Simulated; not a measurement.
Runs of the program on LaTe2. It takes space group P4/nmm (No. 129, tetragonal). The conventional cell has a = 4.556 Å, b = 4.556 Å, c = 9.176 Å, α = 90.00°, β = 90.00°, γ = 90.00°. La (site symmetry 4mm) is surrounded by 9 Te at 3.32 to 3.40 Å. Te (site symmetry 4mm) is surrounded by 5 La at 3.32 to 3.33 Å. Te (site symmetry -4m2) is surrounded by 4 Te at 3.22 Å and 4 La at 3.40 Å.

| task | level | spin | cell | k mesh | points for each segment of the path | gap on the mesh (eV) | pressure (GPa) | relaxed volume (Å³/atom) | largest force (eV/Å) |
| --- | --- | --- | --- | --- | --- | --- | --- | --- | --- |
| relaxation of cell and atoms | revPBE | off | relaxed | 6 × 6 × 3 | - | none | 0.0 | 32.98 | - |
| band structure | PBEsol | SOC, no magnetisation | as given | 5 × 5 × 3 | 14 | none | -2.0 | - | 0.11 |
| relaxation of cell and atoms | BLYP | off | relaxed | 6 × 6 × 3 | - | - | 0.0 | 34.73 | - |
| relaxation of cell and atoms | RPBE+D4 | off | relaxed | 6 × 6 × 3 | - | - | 0.0 | (b) | - |
| band structure | RPBE | off | as given | 6 × 6 × 3 | 14 | none | 2.4 | - | (a) |
| relaxation of cell and atoms | RPBE+D3(BJ) | off | relaxed | 6 × 6 × 3 | - | - | 0.0 | 23.59 | - |
| relaxation of cell and atoms | BLYP+D3(BJ) | off | relaxed | 6 × 6 × 3 | - | - | 0.0 | 31.25 | 0.01 |
| relaxation of cell and atoms | revPBE+D3(BJ) | off | relaxed | 6 × 6 × 3 | - | none | 0.0 | 30.38 | - |

Alike in all rows: potentials or basis built-in PAW; cutoff (eV) 420; smearing fermi-dirac 0.05 eV.

Problem. Fill in the values left out.

Solution. (a) 0.15; (b) 30.72.

Caveats: the PAW data sets come from PBE, with cores solved anew for the run's functional, which leaves a small shift of forces and pressure; the plane-wave basis is chosen anew once the cell has moved, so the energies of steps on either side of that aren't comparable (some runs); spin-orbit coupling is left out, which moves the levels of the heavy elements (some runs); the volume moved by over 15 % (some runs); the volume moved by -26 % from the deposited cell, more than functionals usually miss (some runs); pairwise dispersion overbinds metals, which lowers pressure and volume (some runs).

A k mesh can miss the band edges, and rows without SOC leave out spin-orbit coupling on La, Te.

A gap of «none» marks a metal or a gap under the smearing width.

Runs at the PBE level aren't shown here.

Time and hardware: 8 timed runs behind this (inputs of 6 atoms) needed 15 s to 6.9 min of wall time each (median 22 s), on 2 threads of Intel Xeon 6975P-C (Granite Rapids) or Intel Xeon Platinum 8259CL (Skylake/Cascade Lake). Among them: BLYP+D3(BJ) cell relaxation, 15 s; RPBE+D4 cell relaxation, 17 s; RPBE band structure, 22 s; RPBE+D3(BJ) cell relaxation, 22 s; revPBE cell relaxation, 43 s; PBEsol band structure with spin-orbit coupling, 6.9 min. Launch command: `dft run input.yaml --threads 2 --pin off --max-ram 5632MiB --backend cpu --events-out ev --progress --plain --runs-dir out`. Each time covers all that its run computed. The hosts were shared, so the times are rough. The program was a development build.
